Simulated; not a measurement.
# TlNi2S2: single point with PBE

Crystal: TlNi2S2.

```
CELL_PARAMETERS angstrom
-1.89600 1.89600 6.38500
1.89600 -1.89600 6.38500
1.89600 1.89600 -6.38500
ATOMIC_POSITIONS crystal
Tl 0.00000 0.00000 0.00000
Ni 0.25000 0.75000 0.50000
Ni 0.75000 0.25000 0.50000
S 0.64000 0.64000 0.00000
S 0.36000 0.36000 0.00000
```

* Program: an electronic-structure code
* Task: single point
* Functional: PBE
* Potentials or basis: built-in PAW
* Cutoff: 420 eV (not typed: the program's choice for these potentials)
* k mesh: 10 × 10 × 10
* Occupations: fermi-dirac, width 0.05 eV
* Spin: collinear spin, ferrimagnetic start
* Starting moments: [0.0, 1.0, -0.5, 0.0, 0.0] μB

```
Pressure               : -3.7 GPa
Largest force          : 1.534 eV/Å
Band gap on the k mesh : none (metal or under the smearing width)
Net moment             : 1.67 μB per cell
Absolute moment        : 1.72 μB per cell
Site moments           : Tl +0.01; Ni +0.66; S +0.12 μB
```

Forces in eV/Å, atoms in the order of the input:
```
Tl   0.000  0.000  0.000
Ni   0.000  0.000  0.000
Ni   0.000  0.000  0.000
S    0.000  0.000  1.534
S    0.000  0.000 -1.534
```

Stress tensor (GPa, compression positive):
```
-3.93  0.00  0.00
 0.00 -3.93  0.00
 0.00  0.00 -3.22
```

Levels at points of the mesh, in eV from the Fermi level:
Spin up:
| k point | band 28 | band 29 | band 30 | band 31 | band 32 | band 33 | band 34 | band 35 |
| --- | --- | --- | --- | --- | --- | --- | --- | --- |
| (0.00, 0.00, 0.00) | -1.12 | -0.90 | -0.02 | 0.00 | 0.00 | 1.98 | 4.47 | 4.55 |
| (0.00, 0.00, -0.50) | -1.60 | -1.60 | -1.52 | -0.87 | -0.67 | 1.50 | 2.46 | 2.58 |
| (0.00, -0.50, 0.00) | -1.83 | -0.70 | -0.13 | -0.08 | 0.14 | 1.77 | 4.47 | 4.48 |
| (-0.50, -0.50, -0.50) | -1.24 | -0.90 | -0.51 | 0.40 | 0.40 | 1.20 | 4.37 | 4.63 |
Spin down:
| k point | band 25 | band 26 | band 27 | band 28 | band 29 | band 30 | band 31 | band 32 | band 33 | band 34 |
| --- | --- | --- | --- | --- | --- | --- | --- | --- | --- | --- |
| (0.00, 0.00, 0.00) | -1.24 | -0.67 | -0.52 | -0.52 | -0.01 | 0.31 | 0.48 | 0.48 | 2.11 | 4.59 |
| (0.00, 0.00, -0.50) | -1.94 | -1.48 | -1.28 | -1.00 | -0.93 | -0.93 | -0.20 | 0.07 | 1.71 | 2.65 |
| (0.00, -0.50, 0.00) | -1.54 | -1.44 | -1.36 | -1.25 | -0.16 | 0.41 | 0.46 | 0.58 | 1.85 | 4.55 |
| (-0.50, -0.50, -0.50) | -1.08 | -0.67 | -0.63 | -0.63 | -0.28 | -0.01 | 0.89 | 0.89 | 1.28 | 4.57 |

Run time: 85 s on 2 threads of Arm Neoverse V2 (shared host), peak memory 0.74 GiB.

Caveat: forces of over 1 eV/Å show positions far from the minimum, so gaps and moduli don't describe the material at rest; the starting moments weren't kept. The run has no spin-orbit coupling, so splittings on Tl are missing.
